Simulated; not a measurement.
Bulk crystal (Mo₂N) after relaxation:

```yaml
crystal:
  lattice:
    - [-2.12672, 2.12672, 4.01470]
    - [2.12672, -2.12672, 4.01470]
    - [2.12672, 2.12672, -4.01470]
  atoms:
    - { symbol: Mo, position: [0.26068, 0.26068, 0.00000] }
    - { symbol: Mo, position: [0.01068, 0.51068, 0.50000] }
    - { symbol: Mo, position: [0.48932, 0.98932, 0.50000] }
    - { symbol: Mo, position: [0.73932, 0.73932, 0.00000] }
    - { symbol: N, position: [0.00000, 0.00000, 0.00000] }
    - { symbol: N, position: [0.75000, 0.25000, 0.50000] }
```

Miller indices refer to the conventional cell of I4_1/amd (No. 141), a = 4.253 Å, b = 4.253 Å, c = 8.029 Å, α = 90.00°, β = 90.00°, γ = 90.00°.

The calculation used DFT PBE, scalar-relativistic, plane waves, PAW. Cutoff 420 eV, Gaussian smearing of 0.10 eV, no spin polarisation. A dipole correction acts along the normal.

A relaxed slab with low-index faces, about a nanometre thick, has these properties:

- Surface energy (mean of both faces): 2.64 J/m²
- Work function: 3.89 eV

(1) Which low-index plane was cut, and which atoms end it?

Results:

(1) The (101) plane, with Mo in the top plane and Mo in the bottom one as cut, before relaxation. The planes from bottom to top: Mo, MoN, MoN, Mo, Mo, MoN, MoN, Mo, Mo, MoN, MoN, Mo.

Wall-clock times, where recorded: PBE single point (2 runs, 6 to 18 atoms), 19 s to 4 min each on 2 threads; PBE cell relaxation (6 atoms), 4.3 min on one thread; PBE relaxation (18 atoms), 30 min on 2 threads. They ran on Arm Neoverse V1. The times give a sense of scale, and aren't a controlled comparison. The hosts were shared, so the times are rough. The program was a development build.
